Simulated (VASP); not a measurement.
# FeSi2 (Linzhiite) (P4/mmm) in VASP: a series of runs

One crystal, FeSi2 (Linzhiite), is run at these levels: PBE; tasks: optical spectrum, density of states, electric field gradients, core levels.

All numbers are computed with VASP 6.6.1; they aren't measurements. Logs are shortened: lines on timing, memory, paths and dates and some standing lists are left out, and cuts for length are marked.

## 1. The crystal as given

It takes space group P4/mmm (No. 123, tetragonal). The conventional cell has a = 2.684 Å, b = 2.684 Å, c = 5.128 Å, α = 90.00°, β = 90.00°, γ = 90.00°. Around Fe (site symmetry 4/mmm) lie 8 Si at 2.35 Å and 4 Fe at 2.68 Å. Si (site symmetry 4mm) has 4 Fe at 2.35 Å and 5 Si at 2.36 to 2.68 Å as nearest neighbours.

## 2. Optical spectrum, PBE, collinear spin, ferromagnetic start

INCAR reads:

```
  ALGO = Normal
  CSHIFT = 0.1
  EDIFF = 1E-6
  ENCUT = 520
  GGA = PE
  ISIF = 2
  ISMEAR = 0
  ISPIN = 2
  LASPH = True
  LCHARG = False
  LMAXMIX = 4
  LOPTICS = True
  LORBIT = 11
  LREAL = False
  LWAVE = False
  MAGMOM = 3 0 0
  NBANDS = 40
  NEDOS = 2000
  NELM = 120
  PREC = Accurate
  SIGMA = 0.02
```

KPOINTS reads:

```
k-points
0
Gamma
  10 10 5
```

POSCAR reads:

```
FeSi2
1.0
    2.6840000000      0.0000000000      0.0000000000
    0.0000000000      2.6840000000      0.0000000000
    0.0000000000      0.0000000000      5.1280000000
Fe Si
1 2
Direct
    0.0000000000      0.0000000000      0.0000000000
    0.5000000000      0.5000000000      0.7300000000
    0.5000000000      0.5000000000      0.2700000000
```

Potentials or basis: VASP PAW PBE potentials, release 64 (Fe, Si).

The run is started by

```
> cat potpaw_PBE.64/Fe/POTCAR potpaw_PBE.64/Si/POTCAR > POTCAR
> mpirun -np 1 vasp_std > vasp.out
```

OUTCAR:

```text
EDIFF = 1E-6
   ENCUT = 520
   GGA = PE
   ISIF = 2
   ISMEAR = 0
   ISPIN = 2
   LASPH = True
   LORBIT = 11
   LREAL = False
   NELM = 120
   PREC = Accurate

 ion  position               nearest neighbor table
   1  0.000  0.000  0.000-   2 2.35   3 2.35   2 2.35   3 2.35   2 2.35   3 2.35   2 2.35   3 2.35

   2  0.500  0.500  0.730-   1 2.35   1 2.35   1 2.35   1 2.35   3 2.36   3 2.77
   3  0.500  0.500  0.270-   1 2.35   1 2.35   1 2.35   1 2.35   2 2.36   2 2.77

  LATTYP: Found a simple tetragonal cell.
 ALAT       =     2.6840000000
 C/A-ratio  =     1.9105812221

  Lattice vectors:

 A1 = (   2.6840000000,   0.0000000000,   0.0000000000)
 A2 = (   0.0000000000,   2.6840000000,   0.0000000000)
 A3 = (   0.0000000000,   0.0000000000,   5.1280000000)

Analysis of symmetry for initial positions (statically):
=====================================================================
 Subroutine PRICEL returns:
 Original cell was already a primitive cell.

 Routine SETGRP: Setting up the symmetry group for a
 simple tetragonal supercell.

 Subroutine GETGRP returns: Found 16 space group operations
 (whereof 16 operations were pure point group operations)
 out of a pool of 16 trial point group operations.

The static configuration has the point symmetry D_4h.

Analysis of symmetry for dynamics (positions and initial velocities):
=====================================================================
 Subroutine PRICEL returns:
 Original cell was already a primitive cell.

 Routine SETGRP: Setting up the symmetry group for a
 simple tetragonal supercell.

 Subroutine GETGRP returns: Found 16 space group operations
 (whereof 16 operations were pure point group operations)
 out of a pool of 16 trial point group operations.

The dynamic configuration has the point symmetry D_4h.

Analysis of structural, dynamic, and magnetic symmetry:
=====================================================================
 Subroutine PRICEL returns:
 Original cell was already a primitive cell.

 Routine SETGRP: Setting up the symmetry group for a
 simple tetragonal supercell.

 Subroutine GETGRP returns: Found 16 space group operations
 (whereof 16 operations were pure point group operations)
 out of a pool of 16 trial point group operations.

The overall configuration has the point symmetry D_4h.

 Subroutine INISYM returns: Found 16 space group operations
 (whereof 16 operations are pure point group operations),
 and found     1 'primitive' translations

----------------------------------------------------------------------------------------

                                     Primitive cell

  volume of cell :      36.9414

  direct lattice vectors                    reciprocal lattice vectors
     2.684000000  0.000000000  0.000000000     0.372578241  0.000000000  0.000000000
     0.000000000  2.684000000  0.000000000     0.000000000  0.372578241  0.000000000
     0.000000000  0.000000000  5.128000000     0.000000000  0.000000000  0.195007800

  length of vectors
     2.684000000  2.684000000  5.128000000     0.372578241  0.372578241  0.195007800

  position of ions in fractional coordinates (direct lattice)
     0.000000000  0.000000000  0.000000000
     0.500000000  0.500000000  0.730000000
     0.500000000  0.500000000  0.270000000

  ion indices of the primitive-cell ions
   primitive index   ion index
                 1           1
[... 125 lines left out ...]

 E-fermi :  10.0598     XC(G=0): -11.9837

 val. band max:       10.0333307822   @ k =   0.5000   0.4000   0.2000
 cond. band min:      10.0625575928   @ k =   0.4000   0.2000   0.0000
 fundamental gap:      0.0292268106
 Fermi energy:        10.0597650730

 spin component 1

 k-point     1 :       0.0000    0.0000    0.0000
  band No.  band energies     occupation
      1      -3.9512      1.00000
      2       0.7914      1.00000
      3       2.0491      1.00000
      4       6.4538      1.00000
      5       8.3677      1.00000
      6       8.4925      1.00000
[... 541 lines left out ...]
     19      26.5332      0.00000
     20      26.7625      0.00000

 [... further k-points ...]

 spin component 2

 k-point     1 :       0.0000    0.0000    0.0000
  band No.  band energies     occupation
      1      -3.9513      1.00000
      2       0.7913      1.00000
      3       2.0491      1.00000
      4       6.4542      1.00000
      5       8.3681      1.00000
      6       8.4925      1.00000
[... 541 lines left out ...]
     19      26.5333      0.00000
     20      26.7626      0.00000

 [... further k-points ...]

 [bands above 20 left out]

------------------------ aborting loop because EDIFF is reached ----------------------------------------

  FORCE on cell =-STRESS in cart. coord.  units (eV):
  Direction    XX          YY          ZZ          XY          YZ          ZX
  --------------------------------------------------------------------------------------
  -------------------------------------------------------------------------------------
  Total        1.0565450      1.0565450      0.4296028      0.0000000      0.0000000     -0.0000000
  in kB       45.8232140     45.8232140     18.6322204      0.0000000      0.0000000     -0.0000000
  external PRESSURE =      36.7595494 kB  Pullay stress =       0.0000000 kB

 VOLUME and BASIS-vectors are now :
 -----------------------------------------------------------------------------
  energy-cutoff  :      520.00
  volume of cell :       36.94
      direct lattice vectors                 reciprocal lattice vectors
     2.684000000  0.000000000  0.000000000     0.372578241  0.000000000  0.000000000
     0.000000000  2.684000000  0.000000000     0.000000000  0.372578241  0.000000000
     0.000000000  0.000000000  5.128000000     0.000000000  0.000000000  0.195007800

 POSITION                                       TOTAL-FORCE (eV/Angst)
 -----------------------------------------------------------------------------------
      0.00000      0.00000      0.00000         0.000000     -0.000000      0.000000
      1.34200      1.34200      3.74344         0.000000      0.000000     -0.458017
      1.34200      1.34200      1.38456        -0.000000      0.000000      0.458017
 -----------------------------------------------------------------------------------
    total drift:                               -0.000000     -0.000000      0.000000

  FREE ENERGIE OF THE ION-ELECTRON SYSTEM (eV)
  ---------------------------------------------------
  free  energy   TOTEN  =       -20.2376289044 eV

  energy  without entropy=      -20.2372716232  energy(sigma->0) =      -20.23745026

 electrical conductivity sigma (Mega S m-1) (frequency dependency in vasprun.xml)
  --------------------------------------------------------------------------------------
       0.008       0.000       0.000
       0.000       0.008       0.000
       0.000       0.000       0.009

  frequency dependent IMAGINARY DIELECTRIC FUNCTION (independent particle, no local field effects) density-density
     E(ev)      X         Y         Z        XY        YZ        ZX
  --------------------------------------------------------------------------------------------------------------
     0.00000     0.00000     0.00000     0.00000     0.00000     0.00000     0.00000
     0.66741    20.23832    20.23832    49.06113     0.00000     0.00000    -0.00000
     1.33481    18.21300    18.21300     7.57027     0.00000     0.00000    -0.00000
     2.00222    17.64066    17.64066     5.64936     0.00000    -0.00000    -0.00000
     2.66962    17.76107    17.76107     9.81386     0.00000    -0.00000    -0.00000
     3.33703    11.14846    11.14846    18.55973     0.00000    -0.00000    -0.00000
[... 92 lines left out ...]
    65.40570     0.00037     0.00037     0.00038     0.00000    -0.00000    -0.00000
    66.07311     0.00036     0.00036     0.00036     0.00000    -0.00000    -0.00000

  frequency dependent      REAL DIELECTRIC FUNCTION (independent particle, no local field effects) density-density
     E(ev)        X           Y           Z          XY          YZ          ZX
  --------------------------------------------------------------------------------------------------------------
     0.00000    55.35094    55.35094    80.72916     0.00000     0.00000    -0.00000
     0.66741    21.29729    21.29729    15.07610     0.00000     0.00000    -0.00000
     1.33481    15.85604    15.85604     7.86955     0.00000    -0.00000     0.00000
     2.00222    18.60238    18.60238    15.54416     0.00000    -0.00000     0.00000
     2.66962     6.30950     6.30950    17.78537     0.00000     0.00000     0.00000
     3.33703     6.62284     6.62284    16.31756     0.00000    -0.00000    -0.00000
[... 92 lines left out ...]
    65.40570     0.88632     0.88632     0.88515     0.00000     0.00000     0.00000
    66.07311     0.88876     0.88876     0.88762     0.00000     0.00000     0.00000

  frequency dependent IMAGINARY DIELECTRIC FUNCTION (independent particle, no local field effects) current-current
     E(ev)      X         Y         Z        XY        YZ        ZX
  --------------------------------------------------------------------------------------------------------------
     0.00000   316.69545   316.69545   458.07459    -0.00000    -0.00000     0.00000
     0.66741    25.88636    25.88636    52.19120    -0.00000    -0.00000     0.00000
     1.33481    20.31852    20.31852     8.55704    -0.00000     0.00000    -0.00000
     2.00222    19.36020    19.36020     7.09021    -0.00000     0.00000     0.00000
     2.66962    18.12961    18.12961    11.05730    -0.00000    -0.00000     0.00000
     3.33703    11.47683    11.47683    19.46442    -0.00000    -0.00000    -0.00000
[... 92 lines left out ...]
    65.40570     0.00002     0.00002     0.00002     0.00000    -0.00000     0.00000
    66.07311     0.00002     0.00002     0.00002     0.00000    -0.00000     0.00000

  frequency dependent      REAL DIELECTRIC FUNCTION (independent particle, no local field effects) current-current
     E(ev)        X           Y           Z          XY          YZ          ZX
  --------------------------------------------------------------------------------------------------------------
     0.00000    45.31818    45.31818    59.12189     0.00000    -0.00000     0.00000
     0.66741    16.00292    16.00292     1.65175     0.00000    -0.00000     0.00000
     1.33481    13.33175    13.33175     7.13539     0.00000     0.00000    -0.00000
     2.00222    16.93364    16.93364    15.14431    -0.00000     0.00000     0.00000
     2.66962     5.04462     5.04462    17.13796    -0.00000    -0.00000    -0.00000
     3.33703     5.99808     5.99808    15.26131     0.00000    -0.00000    -0.00000
[... 92 lines left out ...]
    65.40570     0.88644     0.88644     0.88533     0.00000     0.00000    -0.00000
    66.07311     0.88888     0.88888     0.88779     0.00000     0.00000    -0.00000

 total charge

# of ion       s       p       d       tot
------------------------------------------
    1        0.464   0.702   6.697   7.864
    2        0.732   0.894   0.000   1.626
    3        0.732   0.894   0.000   1.626
--------------------------------------------------
tot          1.929   2.491   6.697  11.116

 magnetization (x)

# of ion       s       p       d       tot
------------------------------------------
    1       -0.000  -0.000   0.000   0.000
    2       -0.000  -0.000   0.000  -0.000
    3       -0.000  -0.000   0.000  -0.000
--------------------------------------------------
tot         -0.000  -0.000   0.000   0.000
```

It took 4.4 min on 1 thread of AMD EPYC 7R43 (Zen 3), shared host; peak memory 0.29 GiB.

Results:

```yaml
Free_energy: -20.2376 eV
Pressure: 3.7 GPa
Largest_force: 0.458 eV/Å
Band_gap_on_the_k_mesh: none (metal or under the smearing width)
Net_moment: 0.00 μB per cell
Valence_electrons_inside_the_program's_atomic_spheres: Fe 7.86; Si 1.63
```

Forces in eV/Å, atoms in the order of the input:
```
Fe   0.000  0.000  0.000
Si   0.000  0.000 -0.458
Si   0.000  0.000  0.458
```

Levels at points of the mesh, in eV from the Fermi level:
Spin up:
| k point | band 4 | band 5 | band 6 | band 7 | band 8 | band 9 | band 10 | band 11 | band 12 | band 13 |
| --- | --- | --- | --- | --- | --- | --- | --- | --- | --- | --- |
| (0.00, 0.00, 0.00) | -3.61 | -1.69 | -1.57 | -1.57 | -0.71 | 4.53 | 4.53 | 6.42 | 7.13 | 7.94 |
| (0.50, 0.00, 0.00) | -4.51 | -3.88 | -3.19 | -2.15 | -1.15 | 0.08 | 1.38 | 2.29 | 7.87 | 8.56 |
| (0.50, 0.50, 0.00) | -4.49 | -4.49 | -3.28 | -2.27 | 0.15 | 0.38 | 2.58 | 2.98 | 2.98 | 3.40 |
Spin down:
```
           k point  band 5  band 6  band 7  band 8  band 9  band 10  band 11  band 12
(0.00, 0.00, 0.00)   -1.69   -1.57   -1.57   -0.71    4.53     4.53     6.42     7.13
(0.50, 0.00, 0.00)   -3.88   -3.19   -2.15   -1.15    0.08     1.38     2.29     7.87
(0.50, 0.50, 0.00)   -4.49   -3.28   -2.27    0.15    0.38     2.58     2.98     2.98
```

Dielectric function (mean over the directions given):
```
energy (eV)  real part  imaginary part
       0.30      53.87           43.30
       0.90       6.59           18.57
       1.60      14.35            9.58
       2.30      11.43           18.12
       3.00       8.71           12.66
       3.60       9.24           13.87
       4.30       9.30           17.62
       5.01       4.66           15.53
       5.71      -4.72           16.83
       6.31      -4.29           15.18
       7.01      -6.36           11.05
       7.71      -5.57            7.75
       8.41      -5.87            5.07
       9.01      -4.64            3.31
       9.71      -4.23            2.93
      10.41      -3.03            2.14
      11.11      -3.07            2.19
      11.71      -2.11            1.50
      12.41      -2.00            1.27
      13.11      -1.82            0.99
      13.82      -1.37            0.84
      14.42      -1.16            1.08
      15.12      -1.13            0.67
      15.82      -0.87            0.57
      16.52      -0.76            0.56
      17.12      -0.61            0.36
      17.82      -0.38            0.41
      18.52      -0.34            0.37
      19.22      -0.30            0.33
      19.92      -0.15            0.23
```

Caveat: the starting moments collapsed, and a magnetic state may lie lower; spectra need much finer meshes, so this one isn't converged; independent-particle spectra lack excitons; the intraband (Drude) part of a metal's response may be missing.

## 3. Density of states, PBE, collinear spin, ferromagnetic start

POSCAR is that of step 2.

INCAR.step1 reads:

```
PREC     = Accurate       # precision mode
ENCUT    = 520            # plane-wave cutoff, eV
EDIFF    = 1E-7           # SCF threshold, eV
ISMEAR   = 0              # smearing method
SIGMA    = 0.02           # smearing width, eV
LREAL    = False          # projectors in reciprocal space
LASPH    = True           # aspherical terms in the spheres
NELM     = 150            # most SCF steps
ALGO     = Normal         # electronic algorithm
ISIF     = 2              # what is computed and relaxed
LWAVE    = False          # write WAVECAR
LCHARG   = True           # write CHGCAR
ISPIN    = 2              # spin polarisation
MAGMOM   = 3 0 0          # initial moments
LMAXMIX  = 4              # l up to which the mixer works
GGA      = PE             # functional
```

KPOINTS.step1 reads:

```
Automatic mesh
0
Gamma
  10 10 5
```

INCAR.step2 reads:

```
PREC     = Accurate       # precision mode
ENCUT    = 520            # plane-wave cutoff, eV
EDIFF    = 1E-7           # SCF threshold, eV
ISMEAR   = -5             # smearing method
SIGMA    = 0.02           # smearing width, eV
LREAL    = False          # projectors in reciprocal space
LASPH    = True           # aspherical terms in the spheres
NELM     = 150            # most SCF steps
ALGO     = Normal         # electronic algorithm
ISIF     = 2              # what is computed and relaxed
LWAVE    = False          # write WAVECAR
LCHARG   = False          # write CHGCAR
ISPIN    = 2              # spin polarisation
MAGMOM   = 3 0 0          # initial moments
LORBIT   = 10             # projections on sites
LMAXMIX  = 4              # l up to which the mixer works
GGA      = PE             # functional
NEDOS    = 2001           # points of the DOS
ICHARG   = 11             # starting density
```

KPOINTS.step2 reads:

```
Automatic mesh
0
Gamma
  15 15 8
```

Potentials or basis: VASP PAW PBE potentials, release 64 (Fe, Si).

The run is started by

```
> cat potpaw_PBE.64/Fe/POTCAR potpaw_PBE.64/Si/POTCAR > POTCAR
> cp INCAR.step1 INCAR
> cp KPOINTS.step1 KPOINTS
> mpirun -np 1 vasp_std > vasp.out
> cp INCAR.step2 INCAR
> cp KPOINTS.step2 KPOINTS
> mpirun -np 1 vasp_std > vasp.out
```

It took 3.8 min on 1 thread of AMD EPYC 7R43 (Zen 3), shared host; peak memory 0.22 GiB.

Results (log left out):

* Net moment: 0.15 μB per cell
* Site moments: Fe +0.12; Si -0.01 μB
* Valence electrons inside the program's atomic spheres: Fe 7.87; Si 1.63

Levels at points of the mesh, in eV from the Fermi level:
Spin up:
```tsv
k point	band 4	band 5	band 6	band 7	band 8	band 9	band 10	band 11	band 12	band 13
(0.00, 0.00, 0.00)	-3.73	-1.74	-1.60	-1.60	-0.75	4.55	4.55	6.44	7.11	7.94
(0.00, 0.00, 0.50)	-3.71	-2.39	-1.64	-1.64	-0.75	2.38	5.66	5.66	6.36	6.72
```
Spin down:
| k point | band 6 | band 7 | band 8 | band 9 | band 10 | band 11 |
| --- | --- | --- | --- | --- | --- | --- |
| (0.00, 0.00, 0.00) | -1.51 | -1.51 | -0.67 | 4.54 | 4.54 | 6.43 |
| (0.00, 0.00, 0.50) | -1.55 | -1.55 | -0.67 | 2.49 | 5.65 | 5.65 |

States per cell in windows of 1 eV (zero at the Fermi level; states under -8 eV left out):
```
from (eV)    up  down  Fe1_d_up  Fe1_d_down  Si2_p_down  Si3_p_down  Si2_p_up  Si3_p_up
     -8.0  0.35  0.35      0.06        0.06        0.02        0.02      0.02      0.02
     -7.0  0.38  0.38      0.07        0.07        0.03        0.03      0.03      0.03
     -6.0  0.60  0.58      0.15        0.13        0.06        0.06      0.06      0.06
     -5.0  0.97  0.93      0.33        0.30        0.10        0.10      0.09      0.09
     -4.0  1.02  0.96      0.51        0.44        0.08        0.08      0.07      0.07
     -3.0  1.32  1.21      0.81        0.72        0.07        0.07      0.07      0.07
     -2.0  1.40  1.51      1.12        1.20        0.03        0.03      0.03      0.03
     -1.0  0.51  0.49      0.33        0.31        0.02        0.02      0.02      0.02
      0.0  0.73  0.78      0.48        0.54        0.03        0.03      0.03      0.03
      1.0  0.57  0.55      0.22        0.22        0.03        0.03      0.03      0.03
      2.0  0.79  0.80      0.23        0.24        0.05        0.05      0.05      0.05
      3.0  0.80  0.81      0.19        0.20        0.06        0.06      0.06      0.06
      4.0  0.76  0.78      0.13        0.14        0.08        0.08      0.08      0.08
      5.0  0.68  0.68      0.09        0.09        0.08        0.08      0.08      0.08
      6.0  0.55  0.56      0.06        0.06        0.07        0.07      0.07      0.07
      7.0  0.46  0.46      0.04        0.04        0.06        0.06      0.06      0.06
```

Caveat: tetrahedron occupations give inexact forces and stress in metals.

(Part 1 of 2 ends here.)
